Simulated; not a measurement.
## Two inputs for Ti₃Bi₂P₆O₂₄

This input was run with an electronic-structure code:

```yaml
crystal:
  lattice:
    - [4.3794261597, 2.5284628722, 7.2894604506]
    - [-4.3794261597, 2.5284628722, 7.2894604506]
    - [0.0, -5.0569257444, 7.2894604506]
  atoms:
    - { symbol: Ti, position: [0.350414, 0.350414, 0.350414] }
    - { symbol: Ti, position: [0.140573, 0.140573, 0.140573] }
    - { symbol: Ti, position: [0.659295, 0.659295, 0.659295] }
    - { symbol: Bi, position: [0.977005, 0.977005, 0.977005] }
    - { symbol: Bi, position: [0.502675, 0.502675, 0.502675] }
    - { symbol: P, position: [0.062078, 0.454171, 0.751202] }
    - { symbol: P, position: [0.454171, 0.751202, 0.062078] }
    - { symbol: P, position: [0.751202, 0.062078, 0.454171] }
    - { symbol: P, position: [0.266738, 0.956434, 0.520405] }
    - { symbol: P, position: [0.520405, 0.266738, 0.956434] }
    - { symbol: P, position: [0.956434, 0.520405, 0.266738] }
    - { symbol: O, position: [0.515092, 0.703198, 0.883243] }
    - { symbol: O, position: [0.703198, 0.883243, 0.515092] }
    - { symbol: O, position: [0.883243, 0.515092, 0.703198] }
    - { symbol: O, position: [0.046515, 0.273531, 0.928222] }
    - { symbol: O, position: [0.242097, 0.382115, 0.593963] }
    - { symbol: O, position: [0.082489, 0.600894, 0.76715] }
    - { symbol: O, position: [0.273531, 0.928222, 0.046515] }
    - { symbol: O, position: [0.382115, 0.593963, 0.242097] }
    - { symbol: O, position: [0.593963, 0.242097, 0.382115] }
    - { symbol: O, position: [0.216096, 0.987123, 0.36213] }
    - { symbol: O, position: [0.102595, 0.952848, 0.703276] }
    - { symbol: O, position: [0.36213, 0.216096, 0.987123] }
    - { symbol: O, position: [0.600894, 0.76715, 0.082489] }
    - { symbol: O, position: [0.928222, 0.046515, 0.273531] }
    - { symbol: O, position: [0.76715, 0.082489, 0.600894] }
    - { symbol: O, position: [0.434329, 0.767671, 0.54776] }
    - { symbol: O, position: [0.54776, 0.434329, 0.767671] }
    - { symbol: O, position: [0.703276, 0.102595, 0.952848] }
    - { symbol: O, position: [0.987123, 0.36213, 0.216096] }
    - { symbol: O, position: [0.767671, 0.54776, 0.434329] }
    - { symbol: O, position: [0.952848, 0.703276, 0.102595] }
    - { symbol: O, position: [0.106964, 0.463376, 0.341452] }
    - { symbol: O, position: [0.341452, 0.106964, 0.463376] }
    - { symbol: O, position: [0.463376, 0.341452, 0.106964] }
kpoints:
  mp_grid: { grid: [3, 3, 3] }
scf:
  occupations: { method: fermi_dirac, width: 0.02 }
  mixing: { preconditioner: local_kerker }
hamiltonian:
  xc: pbe
  pseudopotentials: { kind: paw }
  hubbard: { sites: [{ species: Ti, l: d, u_eff: 1.0 }], double_counting: amf }
output:
  forces: true
  stress: true
  populations: true
  efg:
    quadrupole_moments_barn: { Ti: 0.247, Bi: -0.516, O: -0.02558 }
    contact_densities: true
basis:
  ecutwfc: "22.0 Ry"
```

```sh
dft run input.yaml --threads 1 --pin off --max-ram 2560MiB --backend cpu --events-out ev --progress --plain --runs-dir out
```

It converged. Of its output the block on the nuclei alone is shown, without the SCF iterations, energies, forces and stress (one atom of each set, the first 14 sets):

```
--- PAW observables at the nuclei: V_zz in 10²¹ V/m², potentials from the cell's mean, atoms counted from 1 ---
  atom   1  Ti V_zz =    +0.526301   η = 0.0000   by run symmetry: allowed   C_q = +3.1433 MHz
            electrostatic potential = -2522.232289 V   contact ρ = 56792.498537 e/Å³
  atom   2  Ti V_zz =    +0.089890   η = 0.0000   by run symmetry: allowed   C_q = +0.5369 MHz
            electrostatic potential = -2521.492275 V   contact ρ = 56791.428377 e/Å³
  atom   3  Ti V_zz =    +0.479018   η = 0.0000   by run symmetry: allowed   C_q = +2.8609 MHz
            electrostatic potential = -2521.447066 V   contact ρ = 56790.757322 e/Å³
  atom   4  Bi V_zz =    -3.995875   η = 0.0000   by run symmetry: allowed   C_q = +49.8558 MHz
            electrostatic potential = -17822.724798 V   contact ρ = 17906863.033886 e/Å³
  atom   5  Bi V_zz =   -29.938181   η = 0.0000   by run symmetry: allowed   C_q = +373.5334 MHz
            electrostatic potential = -17822.341379 V   contact ρ = 17906950.987529 e/Å³
  atom   6  P  V_zz =    -5.304053   η = 0.3218   by run symmetry: allowed
            electrostatic potential = -1489.231458 V   contact ρ = 16008.190265 e/Å³
  atom   9  P  V_zz =    -1.554658   η = 0.4236   by run symmetry: allowed
            electrostatic potential = -1488.682379 V   contact ρ = 16006.941140 e/Å³
  atom  12  O  V_zz =    +9.307440   η = 0.0635   by run symmetry: allowed   C_q = -5.7569 MHz
            electrostatic potential = -618.935506 V   contact ρ = 2156.501136 e/Å³
  atom  15  O  V_zz =    +8.704025   η = 0.4893   by run symmetry: allowed   C_q = -5.3836 MHz
            electrostatic potential = -619.382474 V   contact ρ = 2156.706906 e/Å³
  atom  16  O  V_zz =    +8.653234   η = 0.4070   by run symmetry: allowed   C_q = -5.3522 MHz
            electrostatic potential = -619.426658 V   contact ρ = 2156.559963 e/Å³
  atom  17  O  V_zz =    +7.016275   η = 0.1381   by run symmetry: allowed   C_q = -4.3397 MHz
            electrostatic potential = -620.936898 V   contact ρ = 2159.316677 e/Å³
  atom  21  O  V_zz =    +9.616985   η = 0.1610   by run symmetry: allowed   C_q = -5.9483 MHz
            electrostatic potential = -619.318607 V   contact ρ = 2156.225204 e/Å³
  atom  22  O  V_zz =   +11.056743   η = 0.1349   by run symmetry: allowed   C_q = -6.8388 MHz
            electrostatic potential = -619.567792 V   contact ρ = 2156.779837 e/Å³
  atom  27  O  V_zz =    -8.832681   η = 0.9418   by run symmetry: allowed   C_q = +5.4632 MHz
            electrostatic potential = -618.978199 V   contact ρ = 2156.554899 e/Å³
```

**Question.** Can these gradients be trusted, and how do they compare with a run on standard settings?

**Answer.** Not as converged values. Against the standard input the change is `basis.ecutwfc`: not typed → 22.0 Ry; `scf.mixing.preconditioner`: not typed → local_kerker; `hamiltonian.hubbard`: not typed → {sites: [{species: Ti, l: d, u_eff: 1.0}], double_counting: amf}. A site carries the number of its first atom; V_zz in 10²¹ V/m².

```csv
site,atom,V_zz standard,η standard,V_zz here,η here
Ti1,1,0.56,0.00,0.53,0.00
Bi4,4,-4.32,0.00,-4.00,0.00
Bi5,5,-29.9,0.00,-29.9,0.00
P6,6,-5.26,0.32,-5.30,0.32
P9,9,-1.53,0.44,-1.55,0.42
O12,12,9.82,0.06,9.31,0.06
O15,15,9.13,0.48,8.70,0.49
O16,16,9.07,0.40,8.65,0.41
O17,17,7.29,0.14,7.02,0.14
O22,22,11.58,0.13,11.06,0.13
O27,27,-9.27,0.95,-8.83,0.94
O33,33,9.38,0.09,8.98,0.09
```

The largest change of V_zz is on O22, from 11.58 to 11.06. In per cent, |V_zz| changes by -7 on Ti, -7 to 0 on Bi, +1 to +2 on P, -5 to -4 on O (all sites that start above 0.5). The table leaves out 3 of the 15 sites, with |V_zz| up to 10.02; their tensors move by 0.41 at most along any direction. The statements above cover all sites. At these positions the changed run has forces up to 0.6 eV/Å, so its atoms aren't at their own equilibrium. SCF iterations: 10 and 12. New warnings: cutoff below recommended. In the changed run the cutoff of 299 eV lies below the one recommended for these PAW files, so its values aren't converged ones.

On the reference run: The largest force is 0.4 eV/Å, so the atoms aren't at the calculated equilibrium and relaxing them would move these values. Spin–orbit coupling is left out, which by the program's warning shifts gradients at and beside heavy atoms such as Bi by some per cent, and by up to a factor of two.

Timing: of two timed runs behind this (inputs of 35 atoms), the shorter took 1.7 min of wall time and the longer 2.4 min, on one thread of Arm Neoverse V1. The hosts were shared, so the times are rough. The program was a development build.
